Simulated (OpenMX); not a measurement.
# Si2Mo (I4/mmm) in OpenMX: further runs, part 2 of 2

OpenMX 3.8.5. Earlier steps stand in the parts before.

## (3) Band structure, PBE, non-collinear spin, zero start

Si2Mo.dat

```
System.CurrrentDirectory             ./
System.Name                          Si2Mo
DATA.PATH                            ./DFT_DATA13
level.of.stdout                      1
level.of.fileout                     1
Species.Number                       2
<Definition.of.Atomic.Species
  Mo  Mo7.0-s3p2d2           Mo_PBE13
  Si  Si7.0-s2p2d1           Si_PBE13
Definition.of.Atomic.Species>

Atoms.Number                         3
Atoms.SpeciesAndCoordinates.Unit     FRAC
<Atoms.SpeciesAndCoordinates
    1  Mo    0.0000000000    0.0000000000    0.0000000000   7.000  7.000     0.00    0.00    0.00    0.00  0  off
    2  Si    0.6670000000    0.6670000000    0.0000000000   2.000  2.000     0.00    0.00    0.00    0.00  0  off
    3  Si    0.3330000000    0.3330000000    0.0000000000   2.000  2.000     0.00    0.00    0.00    0.00  0  off
Atoms.SpeciesAndCoordinates>

Atoms.UnitVectors.Unit               Ang
<Atoms.UnitVectors
    -1.6000000000    1.6000000000    3.9305000000
     1.6000000000   -1.6000000000    3.9305000000
     1.6000000000    1.6000000000   -3.9305000000
Atoms.UnitVectors>

scf.XcType                           GGA-PBE
scf.SpinPolarization                 nc
scf.ElectronicTemperature            580.226
scf.energycutoff                     400.0
scf.maxIter                          160
scf.EigenvalueSolver                 band
scf.Kgrid                            7 7 7
scf.Mixing.Type                      rmm-diisk
scf.Init.Mixing.Weight               0.01
scf.Min.Mixing.Weight                0.001
scf.Max.Mixing.Weight                0.2
scf.Mixing.History                   40
scf.Mixing.StartPulay                15
scf.criterion                        1.0e-7
MD.Type                              nomd
Band.dispersion                      on
Band.Nkpath                          11
<Band.kpath
   19   0.000000  0.000000  0.000000   -0.500000  0.500000  0.000000  G X
    4  -0.500000  0.500000  0.000000   -0.500000  0.500000 -0.082854  X Y
   11  -0.500000  0.500000 -0.082854   -0.291427  0.291427 -0.291427  Y S
   16  -0.291427  0.291427 -0.291427    0.000000  0.000000  0.000000  S G
   11   0.000000  0.000000  0.000000    0.500000  0.500000 -0.500000  G Z
   11   0.500000  0.500000 -0.500000    0.291427  0.708573 -0.708573  Z S1
    6   0.291427  0.708573 -0.708573    0.000000  0.500000 -0.500000  S1 N
   14   0.000000  0.500000 -0.500000   -0.250000  0.750000 -0.250000  N P
    6  -0.250000  0.750000 -0.250000    0.082854  0.917146 -0.500000  P Y1
   16   0.082854  0.917146 -0.500000    0.500000  0.500000 -0.500000  Y1 Z
    6  -0.500000  0.500000  0.000000   -0.250000  0.750000 -0.250000  X P
Band.kpath>
```

Potentials or basis: OpenMX 2013 PBE set, Mo7.0-s3p2d2, Si7.0-s2p2d1, grid cutoff 400 Ry.

Run with:

```console
openmx Si2Mo.dat -nt 1 > Si2Mo.std
```

Si2Mo.out:

```text
Required cutoff energy (Ryd) for 3D-grids = 400.0000
      Used cutoff energy (Ryd) for 3D-grids = 407.7529, 407.7529, 393.5135
  Num. of grids of a-, b-, and c-axes = 36, 36, 27

  Num.Grid1.    36
  Num.Grid2.    36
  Num.Grid3.    27

  Cell_Volume =    271.609067543940 (Bohr^3)
  GridVol     =      0.007762033252 (Bohr^3)
  Cell vectors (bohr) of the grid cell (gtv)
    gtv_a = -0.083987821715,  0.083987821715,  0.206321333281
    gtv_b =  0.083987821715, -0.083987821715,  0.206321333281
    gtv_c =  0.111983762286,  0.111983762286, -0.275095111041
    |gtv_a| =  0.238068059511
    |gtv_b| =  0.238068059511
    |gtv_c| =  0.317424079348

***********************************************************

***********************************************************
                  SCF history at MD= 1
***********************************************************

   SCF=   1  NormRD=  1.000000000000  Uele= -17.314775962887
   SCF=   2  NormRD=  1.576583241387  Uele= -17.306863602526
   SCF=   3  NormRD=  1.570170761186  Uele= -17.305314080874
   SCF=   4  NormRD=  1.177190276193  Uele= -17.200741334729
   SCF=   5  NormRD=  0.933063466600  Uele= -17.218100682737
   SCF=   6  NormRD=  0.742061214699  Uele= -17.256323247588
   SCF=   7  NormRD=  0.590174050364  Uele= -17.292551415428
   SCF=   8  NormRD=  0.469611479888  Uele= -17.322285530234
   SCF=   9  NormRD=  0.373987599155  Uele= -17.345682736289
   SCF=  10  NormRD=  0.298109419397  Uele= -17.363857419252
   SCF=  11  NormRD=  0.237842861801  Uele= -17.377929798937
   SCF=  12  NormRD=  0.189924318654  Uele= -17.388826083145
   SCF=  13  NormRD=  0.151782659778  Uele= -17.397271930272
   SCF=  14  NormRD=  0.121391668766  Uele= -17.403826890775
   SCF=  15  NormRD=  0.056091173180  Uele= -17.408920848473
   SCF=  16  NormRD=  0.001989563871  Uele= -17.427691324561
   SCF=  17  NormRD=  0.001219308344  Uele= -17.426255780866
   SCF=  18  NormRD=  0.000200422324  Uele= -17.427149986184
   SCF=  19  NormRD=  0.000032250334  Uele= -17.427024634313
   SCF=  20  NormRD=  0.000001168898  Uele= -17.427030938834
   SCF=  21  NormRD=  0.000000110438  Uele= -17.427031030964

***********************************************************
        Total energy (Hartree) at MD = 1
***********************************************************

  Uele.        -17.427031030964

  Ukin.         25.776336530652
  UH0.       -1117.038348747095
  UH1.           0.051474237979
  Una.         -32.638529935270
  Unl.           3.790391468021
  Uxc0.         -6.615213981113
  Uxc1.         -6.615213981113
  Ucore.      1055.041573822787
  Uhub.          0.000000000000
  Ucs.           0.000000000000
  Uzs.           0.000000000000
  Uzo.           0.000000000000
  Uef.           0.000000000000
  UvdW           0.000000000000
  Utot.        -78.247530585152

  Note:
[... 19 lines left out ...]
  (see also PRB 72, 045121(2005) for the energy contributions)

  Chemical potential (Hartree)      -0.124243515218

***********************************************************
           Eigenvalues (Hartree) of SCF KS-eq.
***********************************************************

   Chemical Potential (Hatree) =  -0.12424351521810
   Number of States            =  22.00000000000001
   Eigenvalues

   kloop=0
   k1=  -0.42857 k2=  -0.42857 k3=  -0.42857

    1   -2.35176864373343
    2   -2.35176864373343
    3   -1.40827127120203
    4   -1.40827127120203
    5   -1.40574084654639
    6   -1.40574084654639
[... 69 lines left out ...]
   35    0.23630886613980
   36    0.23630886613980
   [... 54 higher levels ...]

   [... 169 further k-points ...]

   kloop=171
   k1=   0.00000 k2=  -0.00000 k3=   0.00000

    1   -2.35191079241899
    2   -2.35191079241899
    3   -1.40826449871190
    4   -1.40826449871190
    5   -1.40413904016691
    6   -1.40413904016690
[... 28 lines left out ...]
   35    0.05824567039342
   36    0.05824567039342
   [... 54 higher levels ...]

   [... 170 further k-points ...]

   kloop=342
   k1=   0.42857 k2=   0.42857 k3=   0.42857

    1   -2.35176865643857
    2   -2.35176865643857
    3   -1.40827129871876
    4   -1.40827129871876
    5   -1.40574075515539
    6   -1.40574075515539
[... 28 lines left out ...]
   35    0.15853228413189
   36    0.15853228413189
   [... 54 higher levels ...]

***********************************************************
                   Mulliken populations
***********************************************************

   Total spin moment (muB)   0.000000000   Angles (Deg) 90.000000000   0.000000000

               Up       Down      Sum      Diff        theta      phi
    1   Mo   7.24465  7.24465  14.48930   0.00000    90.00000    0.00000
    2   Si   1.87768  1.87768   3.75535   0.00000    90.00000    0.00000
    3   Si   1.87768  1.87768   3.75535   0.00000    90.00000    0.00000

 Sum of MulP: up   =    11.00000 down          =    11.00000
              total=    22.00000 ideal(neutral)=    22.00000

  Decomposed Mulliken populations

    1   Mo          Up spin      Down spin     Sum           Diff           Angles(Deg)
            multiple
  s           0    1.003901662  1.003901662   2.007803323   0.000000000    90.0000    0.0000
   sum over m      1.003901662  1.003901662   2.007803323   0.000000000
  s           1    0.324042658  0.324042658   0.648085316   0.000000000    90.0000    0.0000
   sum over m      0.324042658  0.324042658   0.648085316   0.000000000
  s           2   -0.008309081 -0.008309081  -0.016618163   0.000000000    90.0000    0.0000
   sum over m     -0.008309081 -0.008309081  -0.016618163   0.000000000
   sum over m+mul  1.319635238  1.319635238   2.639270477   0.000000000
  px          0    0.998329551  0.998329551   1.996659102   0.000000000    90.0000    0.0000
  py          0    0.998329551  0.998329551   1.996659102   0.000000000    90.0000    0.0000
  pz          0    0.998389672  0.998389672   1.996779344   0.000000000    90.0000    0.0000
   sum over m      2.995048774  2.995048774   5.990097548   0.000000000
  px          1    0.113694915  0.113694915   0.227389830   0.000000000    90.0000    0.0000
  py          1    0.113694915  0.113694915   0.227389830   0.000000000    90.0000    0.0000
  pz          1    0.109009943  0.109009943   0.218019885   0.000000000    90.0000    0.0000
[... 50 lines left out ...]
   sum over m      1.054901366  1.054901366   2.109802733   0.000000000
  px          1    0.000557598  0.000557598   0.001115195   0.000000000    90.0000    0.0000
  py          1    0.000557598  0.000557598   0.001115195   0.000000000    90.0000    0.0000
  pz          1   -0.001953978 -0.001953978  -0.003907956   0.000000000    90.0000    0.0000
   sum over m     -0.000838783 -0.000838783  -0.001677565   0.000000000
   sum over m+mul  1.054062584  1.054062584   2.108125168   0.000000000
  d3z^2-r^2   0    0.045546246  0.045546246   0.091092493   0.000000000    90.0000    0.0000
  dx^2-y^2    0    0.034211336  0.034211336   0.068422672   0.000000000    90.0000    0.0000
  dxy         0    0.057055829  0.057055829   0.114111657   0.000000000    90.0000    0.0000
  dxz         0    0.047343974  0.047343974   0.094687948   0.000000000    90.0000    0.0000
  dyz         0    0.047343974  0.047343974   0.094687948   0.000000000    90.0000    0.0000
   sum over m      0.231501359  0.231501359   0.463002718   0.000000000
   sum over m+mul  0.231501359  0.231501359   0.463002718   0.000000000

***********************************************************
                     Orbital moments
***********************************************************

   Total Orbital Moment (muB)   0.000000000   Angles  (Deg) 165.476023755   0.000000000

          Orbital moment (muB)   theta (Deg)  phi (Deg)
    1   Mo   0.00000            90.00000    0.00000
    2   Si   0.00000            88.16587  -19.34051
    3   Si   0.00000            91.83414  160.65950

  Decomposed Orbital Moments

    1   Mo         Orbital Moment(muB)    Angles (Deg)
            multiple
  s           0    0.000000000           90.0000    0.0000
   sum over m      0.000000000           90.0000    0.0000
  s           1    0.000000000           90.0000    0.0000
   sum over m      0.000000000           90.0000    0.0000
  s           2    0.000000000           90.0000    0.0000
   sum over m      0.000000000           90.0000    0.0000
  px          0    0.000000000           90.0000    0.0000
  py          0    0.000000000           90.0000    0.0000
  pz          0    0.000000000           90.0000    0.0000
   sum over m      0.000000000           90.0000    0.0000
  px          1    0.000000000           90.0000    0.0000
  py          1    0.000000000           90.0000    0.0000
  pz          1    0.000000000           90.0000    0.0000
   sum over m      0.000000000           90.0000    0.0000
[... 41 lines left out ...]
  py          0    0.000000002           96.9385   -0.0000
  pz          0    0.000000002           90.0000  -16.6728
   sum over m      0.000000005           96.6495  -16.6728
  px          1    0.000000000          115.0618  -90.0000
  py          1    0.000000000           97.1690   -0.0000
  pz          1    0.000000000           90.0000  -15.0553
   sum over m      0.000000001           96.9249  -15.0550
  d3z^2-r^2   0    0.000000004           90.0000  -17.2226
  dx^2-y^2    0    0.000000002           92.3965  -18.4550
  dxy         0    0.000000018           90.2730  161.6042
  dxz         0    0.000000017           89.7331  185.7628
  dyz         0    0.000000008           89.4160   46.3870
   sum over m      0.000000025           90.0270  161.2684

***********************************************************
       xyz-coordinates (Ang) and forces (Hartree/Bohr)
***********************************************************

<coordinates.forces
  3
    1    Mo     0.00000   0.00000   0.00000   0.000000000069 -0.000000000000 -0.000000000000
    2    Si    -0.00000   0.00000   5.24329  -0.000296497298 -0.000296497264 -0.004721680803
    3    Si    -0.00000   0.00000   2.61771   0.000296497229  0.000296497265  0.004721680803
coordinates.forces>

***********************************************************
       Fractional coordinates of the final structure
***********************************************************

     1     Mo     0.00000000000000   0.00000000000000   0.00000000000000
     2     Si     0.66700000000000   0.66700000000000  -0.00000000000000
     3     Si     0.33300000000000   0.33300000000000  -0.00000000000000
```

Results:

```
Free energy             : -2129.2257 eV
Largest force           : 0.244 eV/Å
Band gap along the path : none (metal or under the smearing width)
Net moment              : 0.00 μB per cell
Mulliken charges        : Mo -0.49; Si +0.24 e
```

Forces in eV/Å, atoms in the order of the input:
```
Mo   0.000  0.000  0.000
Si  -0.015 -0.015 -0.243
Si   0.015  0.015  0.243
```

Levels at the corners of the path, in eV from the Fermi level:
```
point  band 18  band 19  band 20  band 21  band 22  band 23  band 24  band 25  band 26  band 27
    Γ    -2.73    -2.73    -2.73     0.36     0.36     3.23     3.23     3.62     3.62     3.73
    X    -4.62    -3.14    -3.14    -1.29    -1.29     2.27     2.27     2.65     2.65     3.09
    Y    -3.97    -3.01    -3.01    -1.85    -1.85     1.76     1.76     1.98     1.98     2.54
    S    -2.49    -2.39    -2.39    -0.48    -0.48     1.50     1.50     3.24     3.24     3.55
    Γ    -2.73    -2.73    -2.73     0.36     0.36     3.23     3.23     3.62     3.62     3.73
    Z    -0.63    -0.62    -0.62    -0.54    -0.54    -0.54    -0.54     0.49     0.49     5.13
   S1    -2.49    -2.39    -2.39    -0.48    -0.48     1.50     1.50     3.24     3.24     3.55
    N    -2.70    -2.60    -2.60    -0.58    -0.58     2.21     2.21     3.13     3.13     4.00
    P    -2.90    -2.16    -2.16    -2.16    -2.16     0.24     0.24     2.27     2.27     4.02
   Y1    -3.97    -3.01    -3.01    -1.85    -1.85     1.76     1.76     1.97     1.97     2.53
  Z|X    -0.63    -0.62    -0.62    -0.54    -0.54    -0.54    -0.54     0.49     0.49     5.13
    P    -2.90    -2.16    -2.16    -2.16    -2.16     0.24     0.24     2.27     2.27     4.02
```

Caveat: the k mesh is coarse (spacing up to 0.40 Å⁻¹), so the values aren't converged; Mulliken charges move with the basis; the basis of atomic orbitals isn't converged, which shifts pressures, moduli and gaps.

## (4) Band structure, PBE, non-collinear spin, zero start, spin-orbit coupling

Edit Si2Mo.dat of step 3 so:

```diff
@@ -28,2 +28,3 @@
 scf.SpinPolarization                 nc
+scf.SpinOrbit.Coupling               on
 scf.ElectronicTemperature            580.226
```

Run with:

```console
openmx Si2Mo.dat -nt 1 > Si2Mo.std
```

Results (log left out):

| Property | Result |
| --- | --- |
| Largest force | 0.248 eV/Å |
| Band gap along the path | none (metal or under the smearing width) |
| Net moment | 0.00 μB per cell |
| Mulliken charges | Mo -0.52; Si +0.26 e |

Forces on the atoms (eV/Å):
```
Mo   0.000  0.000  0.000
Si  -0.015 -0.015 -0.247
Si   0.015  0.015  0.247
```

Levels at the corners of the path, in eV from the Fermi level:
```
point  band 18  band 19  band 20  band 21  band 22  band 23  band 24  band 25  band 26  band 27
    Γ    -2.76    -2.70    -2.70     0.36     0.36     3.22     3.22     3.62     3.62     3.68
    X    -4.62    -3.14    -3.14    -1.28    -1.28     2.26     2.26     2.64     2.64     3.10
    Y    -3.97    -3.01    -3.01    -1.84    -1.84     1.74     1.74     1.98     1.98     2.53
    S    -2.50    -2.39    -2.39    -0.48    -0.48     1.50     1.50     3.24     3.24     3.56
    Γ    -2.76    -2.70    -2.70     0.36     0.36     3.22     3.22     3.62     3.62     3.68
    Z    -0.67    -0.59    -0.59    -0.58    -0.58    -0.49    -0.49     0.49     0.49     5.13
   S1    -2.50    -2.39    -2.39    -0.48    -0.48     1.50     1.50     3.24     3.24     3.56
    N    -2.71    -2.60    -2.60    -0.58    -0.58     2.21     2.21     3.13     3.13     3.99
    P    -2.90    -2.19    -2.19    -2.12    -2.12     0.24     0.24     2.26     2.26     4.00
   Y1    -3.97    -3.01    -3.01    -1.84    -1.84     1.74     1.74     1.98     1.98     2.53
  Z|X    -0.67    -0.59    -0.59    -0.58    -0.58    -0.49    -0.49     0.49     0.49     5.13
    P    -2.90    -2.19    -2.19    -2.12    -2.12     0.24     0.24     2.26     2.26     4.00
```

Caveat: the k mesh is coarse (spacing up to 0.40 Å⁻¹), so the values aren't converged; Mulliken charges move with the basis; total energies with and without spin-orbit coupling shouldn't be compared in this program; the basis of atomic orbitals isn't converged, which shifts pressures, moduli and gaps.

## (5) Overview

```tsv
potentials or basis	spin	k mesh	SCF threshold	max SCF cycles	mesh quality	moment (μB)	largest force (eV/Å)
OpenMX 2013 PBE set, Mo7.0-s3p2d2f1, Si7.0-s3p3d2, grid cutoff 400 Ry	off	13 × 13 × 13	1e-08 Ha	100	not flagged	-	0.27
OpenMX 2013 PBE set, Mo7.0-s3p2d2, Si7.0-s2p2d1, grid cutoff 400 Ry	non-collinear, zero start	7 × 7 × 7	1e-07 Ha	160	coarse	0.00	0.24
OpenMX 2013 PBE set, Mo7.0-s3p2d2, Si7.0-s2p2d1, grid cutoff 400 Ry	non-collinear, zero start, SOC	7 × 7 × 7	1e-07 Ha	160	coarse	0.00	0.25
```

Alike in all rows: task band structure; level PBE; cell as given; smearing fermi-dirac 0.05 eV.

Caveats: some runs use coarse meshes; the basis of atomic orbitals isn't converged, which shifts pressures, moduli and gaps; total energies with and without spin-orbit coupling shouldn't be compared in this program (some runs).

Absolute energies hang on the potentials; compare differences alone.
